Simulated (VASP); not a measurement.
**ErSb under changes of volume**

One of the cells (29.026 Å³/atom); the others are scaled copies at fixed shape and fractional positions:

```
Er Sb
1.0
     0.00000    3.07322    3.07322
     3.07322    0.00000    3.07322
     3.07322    3.07322    0.00000
Er Sb
1 1
Direct
  0.00000 0.00000 0.00000
  0.50000 0.50000 0.50000
```

| Property | Result |
| --- | --- |
| Program | VASP 6.6.1 |
| Functional | PBE |
| Potentials or basis | VASP PAW PBE potentials, release 64 (Er, Sb) |
| Cutoff | 520 eV |
| k mesh | 8 × 8 × 8 |
| Occupations | fermi-dirac, width 0.05 eV |
| Spin | collinear spin, ferromagnetic start |
| Starting moments | [3.0, 0.0] μB |

```tsv
volume (Å³/atom)	energy over the lowest point (meV/atom)	pressure (GPa)	moment (μB per cell)
26.749	83.88	8.0	2.68
27.318	58.10	6.5	2.68
27.887	37.65	4.8	2.68
29.026	10.81	2.6	2.67
29.595	?	?	?
30.164	0.00	0.5	2.66
```

Question: What does the run at 29.595 Å³/atom give?

Answer: Energy over the lowest point 3.59 meV/atom; pressure 1.5 GPa; moment 2.67 μB per cell.

Worked out: A Birch-Murnaghan fit of order 3 (a polynomial in V^(-2/3)) to the other rows has its minimum at 30.50 Å³/atom, just outside them, with B0 = V·E''(V) = 47 GPa and B' = 4.1. It gives 3.59 meV/atom at 29.595 Å³/atom, against the run's 3.59, and -dE/dV = 1.5 GPa, against 1.5. A straight line through the other rows of the moment, of slope -0.00621 μB per Å³/atom, gives 2.67 μB, against the run's 2.67.

Energies are extrapolated to zero smearing.

Caveats: the magnetic or orbital state may not be the lowest; without U or exact exchange the f levels are misplaced, which can close gaps and shift moments and volumes.

Run times: 6 timed runs behind this (PBE equation of state; inputs of 2 atoms) needed 2.1 to 3.4 min of wall time each (median 2.5 min), on one MPI rank of Intel Xeon Platinum 8488C (Sapphire Rapids). Launch command: `mpirun -np 1 vasp_std > vasp.out`. The hosts were shared with other jobs, which can slow a run.
